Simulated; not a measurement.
# Equation of state of LiHS and its gap

A database entry relaxed whole under r2SCAN (Pmc2_1):

```yaml
crystal:
  lattice:
    - [6.11193, 0.00000, 0.00000]
    - [0.00000, 3.92829, 0.00000]
    - [0.00000, 0.00000, 7.85344]
  atoms:
    - { symbol: Li, position: [0.25004, 0.49816, 0.74823] }
    - { symbol: Li, position: [0.74996, 0.50184, 0.24823] }
    - { symbol: Li, position: [0.74996, 0.49816, 0.74823] }
    - { symbol: Li, position: [0.25004, 0.50184, 0.24823] }
    - { symbol: H, position: [0.00000, 0.99884, 0.43375] }
    - { symbol: H, position: [0.00000, 0.00116, 0.93375] }
    - { symbol: H, position: [0.50000, 0.12519, 0.00036] }
    - { symbol: H, position: [0.50000, 0.87481, 0.50036] }
    - { symbol: S, position: [0.50000, 0.46721, 0.99935] }
    - { symbol: S, position: [0.50000, 0.53279, 0.49935] }
    - { symbol: S, position: [0.00000, 0.00233, 0.26269] }
    - { symbol: S, position: [0.00000, 0.99767, 0.76269] }
```

The cell was scaled uniformly, its shape held, and the atoms relaxed at each volume with plane-wave PAW DFT (r2SCAN, 500 eV, 6×8×4 Γ-centred mesh, fermi-dirac occupations of width 0.020 eV; no spin, no spin-orbit coupling). One row is withheld.

```csv
volume (Å³/atom),energy over the lowest (meV/atom),pressure (GPa),gap over mesh and path (eV)
14.770,4.5,1.60,3.928
15.085,1.9,1.02,3.955
15.399,0.5,0.48,3.972
15.713,0.0,0.00,3.986
16.027,0.4,-0.44,3.995
16.342,?,?,?
16.656,3.7,-1.18,4.008
```

Problem. Fit the pressures of the other rows to the third-order Birch-Murnaghan form.

Solution. With f = [(V₀/V)^(2/3) − 1]/2 and P = 3B₀f(1 + 2f)^(5/2)[1 + 3(B₀′ − 4)f/2], least squares gives V₀ = 15.71 Å³ an atom, B₀ = 22.8 GPa and B₀′ = 4.1; the rows miss the fit by less than 0.01 GPa. The slope of the energies differs from these pressures by less than 0.05 GPa.

Problem. How does the gap move with volume?

Solution. A parabola in ln(V/V₀) through the other rows has the slope dE_g/d ln V = +0.6 eV at V₀, so by B₀ the gap moves by -27 meV a GPa at this fixed shape: it narrows under pressure.

Problem. What does the withheld row hold?

Solution. The fit gives -0.83 GPa at 16.342 Å³; the run gave -0.82 GPa and 1.7 meV an atom. Its gap is 4.002 eV, against 4.004 eV from the parabola.

Caveats: the shape of the cell was held, so B₀ is an upper bound where the axes differ in stiffness; 0 K, fixed nuclei; the symmetry was kept, and this need not be the phase that is stable at 0 K; one mesh for all volumes; r2SCAN gaps lie as a rule under measured ones; the slope of the gap can be off by tens of per cent, more where shallow d levels or spin-orbit coupling act on the edges; pressure is positive in compression.

Timing: 8 timed runs behind this (inputs of 12 atoms) needed 38 to 72 s of wall time each (median 53 s), on 4 threads of Intel Xeon Platinum 8488C (Sapphire Rapids). Launch command: `dft run input.yaml --threads 4 --pin off --max-ram 10240MiB --backend cpu --events-out ev --progress --plain --runs-dir out`. The hosts were shared, and the program was a development build.
